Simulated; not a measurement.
**SrMn2As2**

Level of theory: DFT, PBE, scalar-relativistic, collinear spin; plane waves to 420 eV with PAW datasets, Γ-centred 8×8×4 mesh, 0.05 eV Gaussian smearing. The datasets are the program's generated set soft_2.

```cif
data_structure
_symmetry_space_group_name_H-M 'P 1'
_symmetry_Int_Tables_number 1
_cell_length_a 4.2243
_cell_length_b 4.2243
_cell_length_c 7.2721
_cell_angle_alpha 90.000
_cell_angle_beta 90.000
_cell_angle_gamma 120.000
_cell_volume 112.38
loop_
_atom_site_label
_atom_site_type_symbol
_atom_site_fract_x
_atom_site_fract_y
_atom_site_fract_z
_atom_site_occupancy
As1 As 0.66667 0.33333 0.72415 1
As2 As 0.33333 0.66667 0.27585 1
Mn1 Mn 0.66667 0.33333 0.38883 1
Mn2 Mn 0.33333 0.66667 0.61117 1
Sr1 Sr 0.00000 0.00000 0.00000 1
```

The chain of runs began from a structure of the Materials Project database, expanded in volume; all values here are this work's own. Such entries can be computed or ordered models and not known phases.

Magnetic state: antiferromagnetic, site spin moments Mn 3.55, -3.55 μB.

Path: Γ–M–K–Γ–A–L–H–A | L–M | H–K, with Γ = (0.000, 0.000, 0.000), M = (0.500, 0.000, 0.000), K = (0.333, 0.333, 0.000), A = (0.000, 0.000, 0.500), L = (0.500, 0.000, 0.500), H = (0.333, 0.333, 0.500) in reciprocal vectors of the calculation's cell.

Problem. Is it a metal or an insulator, and if it has a gap, where are the band edges on this path?

Solution. A semimetal or zero-gap crystal: the filled and empty bands only touch or barely overlap.

Bands as a text map, energy in eV from the Fermi level (dashes), each leg drawn with the same width, + spin up, o spin down, # both:
```
  2.86 | ### #####       #  #   # ### ##       ##   #    #      ###        
  2.57 |##  #             #  ###   ###  ##    #         ##   ###           
  2.29 | ###               ##   #####     ####           ####              
  2.00 | ####            #### ##     ########         ### ####             
  1.71 |#    ############ #  #        #      ####  ### #      #####     ###
  1.43 |#####       ###    ###         ###     ########            ########
  1.14 |   #########   ####   ##########  #####     ###############        
  0.86 |###   ############ ########  ############### #### #################
  0.57 |  #        #####   ##          #################  ###      ########
  0.29 |   #      #### ####                                 ###            
  0.00 |##--######----------##########-------------------#-----####--------
 -0.29 | ##                ##        ##                ##                  
 -0.57 |  ##              #           ##               #                   
 -0.86 |#####            # #####        ##            #                    
 -1.14 |   ####         # #     ###    #######       ##   ######           
 -1.43 |      #######  # ##        ######    ######## ####   ########      
 -1.71 |    #    #########    #########        ##### #  ##         ########
 -2.00 |################# ####        ####   ############    ##############
 -2.29 |   #   ######   ####           ############## #   ###########      
 -2.57 |    ###   ##    ##                    ##    ##                     
 -2.86 |      ###########              ## ##############  #################
 -3.14 |########################################## ################  ######
 -3.43 |###  ########  ### ########  #################### ##############   
 -3.71 |####### #########################      ##  #######              ###
 -4.00 | ###         ##  ####        #           ##     #          ########
 -4.29 |    ##      ##### #        ######       ###   ####         ########
 -4.57 | ################# ##  ####    ################   #################
 -4.86 |#     #####          ##          ## ####            #######        
        Γ      M      K      Γ      A      L      H      AL       MH      K
```

The run wasn't fully tested for a lower electronic state. Site moments are of spin, integrated over atomic spheres.

Run time: the run behind this (5 atoms in its input, 3 SCF iterations) took 85 s of wall time on 4 threads of Arm Neoverse V2, with a peak memory of 1.2 GiB. Launch command: `dft run input.yaml --threads 4 --pin off --max-ram 7168MiB --backend cpu --events-out ev --progress --plain --runs-dir out`. The host was shared with other jobs. The program was a development build.
